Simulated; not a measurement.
# Band structure of LuB₂Ru₃

```
CELL_PARAMETERS angstrom
5.43900 0.00000 0.00000
-2.71950 4.71031 0.00000
0.00000 0.00000 3.01600
ATOMIC_POSITIONS crystal
Lu 0.00000 0.00000 0.00000
B 0.33333 0.66667 0.00000
B 0.66667 0.33333 0.00000
Ru 0.50000 0.00000 0.50000
Ru 0.50000 0.50000 0.50000
Ru 0.00000 0.50000 0.50000
```

Atom numbers follow the list: Lu1, B2, B3, Ru4, Ru5, Ru6.

Conventional cell: a = 5.439 Å, b = 5.439 Å, c = 3.016 Å, α = 90.00°, β = 90.00°, γ = 120.00°. Lu (atom 1) has 2 Lu at 3.02 Å and 12 Ru at 3.11 Å and 6 B at 3.14 Å as nearest neighbours. B (atom 2) has 6 Ru at 2.18 Å as nearest neighbours. Ru (atom 4) is surrounded by 4 B at 2.18 Å.

The cell is COD entry 4331427, as deposited and not checked against the literature; nothing was relaxed.

Spin polarisation is left out, and whether a magnetic state lies lower isn't shown here.

No spin–orbit coupling, which matters for the heavy atoms here.

Level of theory: DFT, PBE, all-electron LAPW, scalar-relativistic.

Settings: a Γ-centred 7×7×10 k mesh, Fermi–Dirac smearing of 0.03 eV, basis error target 1 meV/atom, no spin polarisation.

Points in fractions of the reciprocal vectors of this cell: Γ (0, 0, 0), M (0.5, 0, 0), K (0.333, 0.333, 0), A (0, 0, 0.5), L (0.5, 0, 0.5), H (0.333, 0.333, 0.5). The path joins them by straight lines in the order Γ–M–K–Γ–A–L–H–A–L; legs that retrace an earlier one aren't tabulated. Energies are in eV from the Fermi level.

Metal or insulator at this level of theory?

No gap opens: metallic or semimetallic.

Tabulate bands 70 to 76, counted from the lowest band of the run, along the path.


| k (1/Å) | point | band 70 | band 71 | band 72 | band 73 | band 74 | band 75 | band 76 |
| --- | --- | --- | --- | --- | --- | --- | --- | --- |
| 0.00 | Γ | -0.69 | -0.68 | -0.68 | 0.18 | 0.18 | 0.48 | 1.36 |
| 0.17 |  | -0.89 | -0.76 | -0.63 | -0.26 | 0.14 | 0.44 | 1.26 |
| 0.33 |  | -1.33 | -1.01 | -0.73 | -0.53 | -0.02 | 0.38 | 1.06 |
| 0.50 |  | -1.26 | -1.04 | -0.84 | -0.40 | -0.32 | 0.36 | 0.91 |
| 0.67 | M | -1.37 | -0.85 | -0.69 | -0.68 | -0.34 | 0.36 | 0.86 |
| 0.76 |  | -1.42 | -0.86 | -0.67 | -0.65 | -0.29 | 0.30 | 0.89 |
| 0.86 |  | -1.58 | -0.87 | -0.59 | -0.57 | -0.17 | 0.14 | 0.94 |
| 0.96 |  | -1.79 | -0.87 | -0.49 | -0.45 | -0.08 | -0.04 | 0.99 |
| 1.05 | K | -1.96 | -0.87 | -0.40 | -0.32 | -0.32 | 0.01 | 1.01 |
| 1.24 |  | -1.64 | -0.87 | -0.84 | -0.16 | -0.15 | -0.02 | 0.97 |
| 1.44 |  | -1.24 | -1.22 | -0.81 | -0.42 | 0.03 | 0.24 | 1.02 |
| 1.63 |  | -0.92 | -0.82 | -0.61 | -0.35 | 0.14 | 0.42 | 1.23 |
| 1.82 | Γ | -0.69 | -0.68 | -0.68 | 0.18 | 0.18 | 0.48 | 1.36 |
| 2.08 |  | -0.60 | -0.25 | -0.25 | 0.29 | 0.45 | 0.45 | 1.57 |
| 2.34 |  | -0.72 | -0.39 | -0.39 | -0.14 | 0.73 | 0.73 | 1.29 |
| 2.60 |  | -1.17 | -0.52 | -0.15 | -0.15 | 0.29 | 0.29 | 1.18 |
| 2.86 | A | -1.34 | -0.66 | -0.06 | -0.06 | 0.05 | 0.05 | 1.22 |
| 3.03 |  | -0.90 | -0.58 | -0.41 | -0.25 | 0.48 | 0.72 | 1.29 |
| 3.20 |  | -1.08 | -0.75 | -0.46 | 0.40 | 0.47 | 1.11 | 1.42 |
| 3.36 |  | -1.31 | -1.15 | -0.12 | 0.04 | 0.91 | 1.15 | 1.44 |
| 3.53 | L | -1.40 | -1.33 | -0.21 | 0.01 | 1.11 | 1.16 | 1.44 |
| 3.63 |  | -1.29 | -1.21 | -0.19 | -0.04 | 1.15 | 1.17 | 1.39 |
| 3.72 |  | -1.07 | -0.95 | -0.18 | -0.16 | 1.19 | 1.21 | 1.23 |
| 3.82 |  | -0.88 | -0.70 | -0.32 | -0.24 | 0.92 | 1.21 | 1.30 |
| 3.92 | H | -0.52 | -0.52 | -0.49 | -0.49 | 0.81 | 1.25 | 1.25 |
| 4.11 |  | -0.80 | -0.72 | -0.33 | 0.18 | 0.99 | 1.16 | 1.21 |
| 4.30 |  | -1.01 | -0.72 | -0.49 | 0.61 | 0.72 | 1.06 | 1.28 |
| 4.49 |  | -0.88 | -0.62 | -0.53 | -0.14 | 0.66 | 0.73 | 1.30 |
| 4.69 | A | -1.34 | -0.66 | -0.06 | -0.06 | 0.05 | 0.05 | 1.22 |

Timing: the run behind this (6 atoms in its input) took 95 s of wall time on 2 threads (processor not recorded). The program was a development build.
